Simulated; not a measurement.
**Exchange couplings of NaGdS₂ (R-3m)**

The geometry is a measured structure from COD, held fixed and not relaxed.

Functional, mesh and filling: PBE, 8×8×8 k mesh, Fermi–Dirac smearing of 0.03 eV. PAW means the program on its default frozen-core files. Site moments are integrated in spheres about the atoms.

The input and its command:

```yaml
crystal:
  lattice:
    - [2.0069, 1.1586842552, 6.626]
    - [-2.0069, 1.1586842552, 6.626]
    - [0.0, -2.3173685105, 6.626]
  atoms:
    - { symbol: Na, position: [0.0, 0.0, 0.0] }
    - { symbol: Gd, position: [0.5, 0.5, 0.5], spin: 6.9 }
    - { symbol: S, position: [0.24332, 0.24332, 0.24332] }
    - { symbol: S, position: [0.75668, 0.75668, 0.75668] }
magnetization:
  spin_polarized: true
kpoints:
  mp_grid: { grid: [8, 8, 8] }
  band_path:
    path:
      - [0.0, 0.0, 0.0]
      - [0.5, 0.5, 0.5]
      - [0.8129471423, 0.1870528577, 0.5]
      - [0.5, -0.1870528577, 0.1870528577]
      - [0.5, 0.0, 0.0]
      - [0.0, 0.0, 0.0]
      - [0.3435264288, -0.3435264288, 0.0]
      - [0.6564735712, 0.0, 0.3435264288]
      - [0.5, 0.0, 0.5]
    npoints: 8
scf:
  occupations: { method: fermi_dirac, width: 0.03 }
hamiltonian:
  xc: pbe
  pseudopotentials: { kind: paw }
output:
  eigenvalues: false
  eigenstates:
    nscf_kmesh: { grid: [8, 8, 8] }
    top_band: c60
    exchange_couplings: { magnetic: [{ species: Gd }] }
```

Command: `dft run input.yaml --threads 2 --pin off --max-ram 6144MiB --backend cpu --events-out ev --progress --plain --runs-dir out`

Site moments (μB): Na1 0.00, Gd2 6.89, S3 0.00, S4 0.00. Cell moment 7.00 μB.

Couplings come from the force theorem (directions of the magnetic atoms constrained, all else relaxed) on a 8×8×8 mesh, with E = −Σ J e_i·e_j over ordered pairs of unit vectors, so positive J favours parallel moments.

```tsv
pair	count	J PAW (meV)
Gd2–Gd at 4.01 Å	6	-0.56
Gd2–Gd at 6.95 Å	6	-0.01
Gd2–Gd at 7.02 Å	6	0.00
Gd2–Gd at 8.03 Å	6	-0.02
Gd2–Gd at 8.09 Å	6	-0.01
Gd2–Gd at 9.03 Å	12	0.00
Gd2–Gd at 10.62 Å	12	0.00
Gd2–Gd at 10.66 Å	12	0.00
Gd2–Gd at 11.39 Å	6	0.00
Gd2–Gd at 12.04 Å	6	0.00
Gd2–Gd at 12.08 Å	12	0.00
Gd2–Gd at 13.35 Å	6	0.00
Gd2–Gd at 13.45 Å	6	0.00
Gd2–Gd at 13.90 Å	6	0.00
Gd2–Gd at 13.94 Å	12	0.00
Gd2–Gd at 14.04 Å	6	0.00
```

The program reports that this state isn't the lowest of its own couplings. The gain of the softest rotation is smaller than what its band sum leaves out of a whole turn, though, so more bands could change its sign.

The couplings come from one mesh, and their convergence in k wasn't tested.

Without U a semilocal functional puts the f levels too near the Fermi level, which can change moments and the order of magnetic states; site and cell moments are spin moments. Spin–orbit coupling is left out although heavy atoms are present. With open f shells a run can end in a state that isn't the lowest. The magnetic state is the one that this cell and start allow. It needn't be the compound's measured order, which may need a larger cell or be absent.

Timing: the run behind this (4 atoms in its input) needed 5.6 min of wall time on 2 threads of Arm Neoverse V1, with a peak memory of 2.4 GiB. The host was shared with other jobs. The program was a development build.
